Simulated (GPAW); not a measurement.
# LiMg (Pm-3m) in GPAW: convergence with grid spacing (A)

Aim: find how far grid spacing (A) must go before the results for LiMg settle, at r2SCAN. This setting moves, with any that are tied to it; all else stays.

Program: GPAW 26.7.0. These are calculated values, not measurements. Logs are shortened: lines on timing, memory, paths and dates and some standing lists are left out, and cuts for length are marked. The log counts tension as positive stress, the text compression.

**1. The crystal as given**

The structure is cubic, space group Pm-3m (No. 221). Conventional cell: a = 3.415 Å, b = 3.415 Å, c = 3.415 Å, α = 90.00°, β = 90.00°, γ = 90.00°. Mg (site symmetry m-3m) has 8 Li at 2.96 Å as nearest neighbours. Li (site symmetry m-3m) is surrounded by 8 Mg at 2.96 Å.

The cell comes from a database or a generator and needn't be the stable form of this composition.

**2. With grid spacing (A) 0.26**

Input file run.py:

```python
from ase.dft.bandgap import bandgap
from ase.io import read, write
from gpaw import GPAW

atoms = read('POSCAR')

calc = GPAW(mode='fd',
            h=0.26,
            xc='MGGA_X_R2SCAN+MGGA_C_R2SCAN',
            kpts={'size': (8, 8, 8), 'gamma': True},
            occupations={'name': 'fermi-dirac', 'width': 0.05},
            nbands=13,
            convergence={'density': 1e-05, 'energy': 1e-05},
            maxiter=100,
            txt='gpaw.txt')
atoms.calc = calc
energy = atoms.get_potential_energy()
forces = atoms.get_forces()
calc.write('gs.gpw')
write('result.traj', atoms)
print(f'Energy: {energy:.6f} eV')
print('Forces (eV/A):')
print(forces.round(4))
print('Fermi level:', round(calc.get_fermi_level(), 4), 'eV')
print(f'Gap: {bandgap(calc)[0]:.4f} eV, direct: {bandgap(calc, direct=True)[0]:.4f} eV')
```

Input file POSCAR:

```
LiMg
1.0
    3.4153260000      0.0000000000      0.0000000000
    0.0000000000      3.4153260000      0.0000000000
    0.0000000000      0.0000000000      3.4153260000
Mg Li
1 1
Direct
    0.5000000000      0.5000000000      0.5000000000
    0.0000000000      0.0000000000      0.0000000000
```

Potentials or basis: GPAW PAW data sets (gpaw-data 1.2.1), fd.

The run is started by

```sh
$ OMP_NUM_THREADS=1 python run.py
```

gpaw.txt:

```text
__  _  _
 | _ |_)|_||  |
 |__||  | ||/\| - 26.7.0

Input parameters:
  mode=FD(),
  convergence={'density': 1e-05, 'energy': 1e-05},
  h=0.26,
  kpts=MonkhorstPack(size=(8, 8, 8), gamma=True),
  maxiter=100,
  nbands=13,
  occupations=Occupations(name='fermi-dirac', width=0.05),
  xc=XC(name='MGGA_X_R2SCAN+MGGA_C_R2SCAN')

Diagonalizing LCAO Hamiltonian
Converting LCAO to fd mode
   .-------.
  /|       |
 * |       |
 | |  Mg   |
 | .-------.
 |/       /
 Li------*

Atoms  # Å, Bohr magnetons
|   | symbol |        x |        y |        z |    initial magnetic moments |
|---|--------|----------|----------|----------|-----------------------------|
| 0 |     Mg | 1.707663 | 1.707663 | 1.707663 | ( 0.0000,  0.0000,  0.0000) |
| 1 |     Li | 0.000000 | 0.000000 | 0.000000 | ( 0.0000,  0.0000,  0.0000) |

Unit cell  # Å
| periodic |        x |        y |        z |  lengths |    angles |
|----------|----------|----------|----------|----------|-----------|
|      yes | 3.415326 | 0.000000 | 0.000000 | 3.415326 | 90.000000 |
|      yes | 0.000000 | 3.415326 | 0.000000 | 3.415326 | 90.000000 |
|      yes | 0.000000 | 0.000000 | 3.415326 | 3.415326 | 90.000000 |

Number of symmetries: 48
Symmetry operations  # r_c * U_cc + t_c -> r_c
|    | kind |            matrix            |
|----|------|------------------------------|
|  0 |  E   |  1, 0, 0,  0, 1, 0,  0, 0, 1 |
|  1 |  σ   |  1, 0, 0,  0, 1, 0,  0, 0,-1 |
|  2 |  σ   |  1, 0, 0,  0, 0, 1,  0, 1, 0 |
|  3 |  C4  |  1, 0, 0,  0, 0, 1,  0,-1, 0 |
|  4 |  C4  |  1, 0, 0,  0, 0,-1,  0, 1, 0 |
|  5 |  σ   |  1, 0, 0,  0, 0,-1,  0,-1, 0 |
|  6 |  σ   |  1, 0, 0,  0,-1, 0,  0, 0, 1 |
|  7 |  C2  |  1, 0, 0,  0,-1, 0,  0, 0,-1 |
|  8 |  σ   |  0, 1, 0,  1, 0, 0,  0, 0, 1 |
|  9 |  C2  |  0, 1, 0,  1, 0, 0,  0, 0,-1 |
| 10 |  C3  |  0, 1, 0,  0, 0, 1,  1, 0, 0 |
| 11 |  S6  |  0, 1, 0,  0, 0, 1, -1, 0, 0 |
| 12 |  S6  |  0, 1, 0,  0, 0,-1,  1, 0, 0 |
| 13 |  C3  |  0, 1, 0,  0, 0,-1, -1, 0, 0 |
| 14 |  C4  |  0, 1, 0, -1, 0, 0,  0, 0, 1 |
[... 141 lines left out ...]
  History deletion threshold: 6.0
  Fourier metric: weight=20.0, sigma=0.015

occupation numbers:
  Fermi-Dirac:
    width: 0.0500  # eV

FastPoissonSolver using
    Stencil: 6*3+1=19 point O(h^6) finite-difference Laplacian
    FFT axes: [np.int64(0), np.int64(1), np.int64(2)]
    FST axes: []

xc functional:
  name: MGGA_X_R2SCAN+MGGA_C_R2SCAN with 2 nearest neighbor stencil
interpolation: tri-quintic # 5. degree polynomial

convergence criteria:
- Maximum integral of absolute [dens]ity change: 1e-05 electrons / valence electron
- Maximum [total energy] change in last 3 cyles: 1e-05 eV / valence electron
- Maximum integral of absolute [eigenst]ate change: 4e-08 eV^2 / valence electron
maximum number of iterations: 100

SCF iterations
|iter     | |      energy | eigst |  dens |
|---------|-|-------------|-------|-------|
|iter:   1| |   -7.683759 | +0.26 |       |
|iter:   2| |   -6.655399 | -0.88 | -1.39 |
|iter:   3| |-1632753.354643 | +5.73 | -1.37 |
|iter:   4| |   -5.115614 | +1.80 | +2.14 |
|iter:   5| |   -6.656029 | +0.49 | -1.43 |
|iter:   6| |   -6.691317 | -0.56 | -2.13 |
|iter:   7| |   -6.695298 | -1.56 | -2.51 |
|iter:   8| |   -6.695838 | -2.42 | -2.65 |
|iter:   9| |   -6.695958 | -3.27 | -2.85 |
|iter:  10| |   -6.695962 | -4.16 | -3.17 |
|iter:  11| |   -6.695963c| -5.01 | -3.69 |
|iter:  12| |   -6.695964c| -5.81 | -4.01 |
|iter:  13| |   -6.695964c| -6.66 | -4.93 |
|iter:  14| |   -6.695964c| -7.35 | -5.01c|
|iter:  15| |   -6.695964c| -7.70c| -5.66c|

Converged in 15 steps
Energy contributions relative to reference atoms: (reference = -5652.432709)

Energy contributions:
  Kinetic:           6.392358
  Coulomb:          -4.292024
  Zero:             -0.016969
  External:          0.000000
  Xc:               -8.776775
  Entropy:          -0.005106
  Spinorbit:         0.000000
  ----------------------------
  Free energy:      -6.698517
  Extrapolated:     -6.695964

dipole moment: (-1.955885, -1.955885, -1.955885)  # |e|*Ang

Fermi level: 2.139
Eigenvalues  # (at kpt = [0.000, 0.000, 0.000])
| band index |      eig [eV] | occ [0-2] |
|------------|---------------|-----------|
|          0 |       -76.764 |     2.000 |
|          1 |       -41.890 |     2.000 |
|          2 |       -41.890 |     2.000 |
|          3 |       -41.890 |     2.000 |
|          4 |        -3.716 |     2.000 |
|          5 |         7.831 |     0.000 |
|          6 |         7.831 |     0.000 |
|          7 |         7.831 |     0.000 |
|          8 |         8.487 |     0.000 |
|          9 |         8.487 |     0.000 |
|         10 |        15.207 |     0.000 |
|         11 |        19.843 |     0.000 |
|         12 |        19.843 |     0.000 |

No gap
No difference between direct/indirect transitions

Forces  # eV/Ang
|       x |        y |       z |
|---------|----------|---------|
| 0.00000 | -0.00000 | 0.00000 |  # Mg   0
| 0.00000 |  0.00000 | 0.00000 |  # Li   1

# Writing to gs.gpw (mode='')
```

stdout:

```text
Energy: -6.695964 eV
Forces (eV/A):
[[ 0. -0.  0.]
 [ 0.  0.  0.]]
Fermi level: 2.1389 eV
Gap: 0.0000 eV, direct: 0.0000 eV
```

It took 16 s on 1 thread of Arm Neoverse V1, shared host; peak memory 0.17 GiB.

What came out:

| Item | Value |
| --- | --- |
| Free energy | -6.6985 eV |
| Band gap on the k mesh | none (metal or under the smearing width) |

**3. With grid spacing (A) 0.23**

run.py: that of step 2 with these lines changed.

```diff
@@ -7,3 +7,3 @@
 calc = GPAW(mode='fd',
-            h=0.26,
+            h=0.23,
             xc='MGGA_X_R2SCAN+MGGA_C_R2SCAN',
```

POSCAR is that of step 2.

Potentials or basis: GPAW PAW data sets (gpaw-data 1.2.1), fd.

The run is started by

```sh
$ OMP_NUM_THREADS=1 python run.py
```

Run time: 31 s. Hardware: 1 thread of Arm Neoverse V1, shared host; peak memory 0.2 GiB.

What came out:

| Quantity | Value |
| --- | --- |
| Free energy | -6.6538 eV |
| Band gap on the k mesh | none (metal or under the smearing width) |

**4. With grid spacing (A) 0.2**

run.py: that of step 3 with these lines changed.

```diff
@@ -7,3 +7,3 @@
 calc = GPAW(mode='fd',
-            h=0.23,
+            h=0.2,
             xc='MGGA_X_R2SCAN+MGGA_C_R2SCAN',
```

POSCAR is that of step 3.

The run is started by

```sh
$ OMP_NUM_THREADS=1 python run.py
```

It took 31 s on 1 thread of Arm Neoverse V1, shared host; peak memory 0.2 GiB.

It converged, with:

```yaml
Free_energy: -6.6538 eV
Band_gap_on_the_k_mesh: none (metal or under the smearing width)
```

**5. With grid spacing (A) 0.18**

run.py: that of step 4 with these lines changed.

```diff
@@ -7,3 +7,3 @@
 calc = GPAW(mode='fd',
-            h=0.2,
+            h=0.18,
             xc='MGGA_X_R2SCAN+MGGA_C_R2SCAN',
```

POSCAR is that of step 4.

The run is started by

```sh
$ OMP_NUM_THREADS=1 python run.py
```

Wall time 53 s (1 thread of Arm Neoverse V1, shared host); peak memory 0.26 GiB.

Results (log left out):

- Free energy: -6.6414 eV
- Band gap on the k mesh: none (metal or under the smearing width)

**6. With grid spacing (A) 0.16**

run.py: that of step 5 with these lines changed.

```diff
@@ -7,3 +7,3 @@
 calc = GPAW(mode='fd',
-            h=0.18,
+            h=0.16,
             xc='MGGA_X_R2SCAN+MGGA_C_R2SCAN',
```

POSCAR is that of step 5.

Potentials or basis: GPAW PAW data sets (gpaw-data 1.2.1), fd.

The run is started by

```sh
$ OMP_NUM_THREADS=1 python run.py
```

It took 55 s on 1 thread of Arm Neoverse V1, shared host; peak memory 0.26 GiB.

It converged, with:

```yaml
Free_energy: -6.6414 eV
Band_gap_on_the_k_mesh: none (metal or under the smearing width)
```

**7. With grid spacing (A) 0.14**

run.py: that of step 6 with these lines changed.

```diff
@@ -7,3 +7,3 @@
 calc = GPAW(mode='fd',
-            h=0.16,
+            h=0.14,
             xc='MGGA_X_R2SCAN+MGGA_C_R2SCAN',
```

POSCAR is that of step 6.

The run is started by

```sh
$ OMP_NUM_THREADS=1 python run.py
```

Wall time 89 s (1 thread of Arm Neoverse V1, shared host); peak memory 0.35 GiB.

The run converged. Its results:

```yaml
Free_energy: -6.6379 eV
Band_gap_on_the_k_mesh: none (metal or under the smearing width)
```

**8. With grid spacing (A) 0.12**

run.py: that of step 7 with these lines changed.

```diff
@@ -7,3 +7,3 @@
 calc = GPAW(mode='fd',
-            h=0.14,
+            h=0.12,
             xc='MGGA_X_R2SCAN+MGGA_C_R2SCAN',
```

POSCAR is that of step 7.

The run is started by

```sh
$ OMP_NUM_THREADS=1 python run.py
```

It took 1.9 min on 1 thread of Arm Neoverse V1, shared host; peak memory 0.46 GiB.

The run converged. Its results:

* Free energy: -6.6374 eV
* Band gap on the k mesh: none (metal or under the smearing width)

**9. Summary**

| grid spacing (A) | energy less the tightest run, at zero smearing (meV/atom) | SCF cycles | CPU time (s) | peak memory (GiB) |
| --- | --- | --- | --- | --- |
| 0.26 | -30.56 | 15 | 16 | 0.17 |
| 0.23 | -8.18 | 16 | 31 | 0.2 |
| 0.2 | -8.18 | 16 | 31 | 0.2 |
| 0.18 | -1.98 | 16 | 53 | 0.26 |
| 0.16 | -1.98 | 16 | 55 | 0.26 |
| 0.14 | -0.26 | 16 | 89 | 0.35 |
| 0.12 | 0.00 | 14 | 120 | 0.46 |

Against the tightest run, the energy stays within 1 meV/atom from 0.14 on. The tightest run that finished is the yardstick and may itself not be fully converged.

Caveats: the real-space grid adds noise to forces; the PAW data sets were made with another functional, which shifts forces and pressure a little.
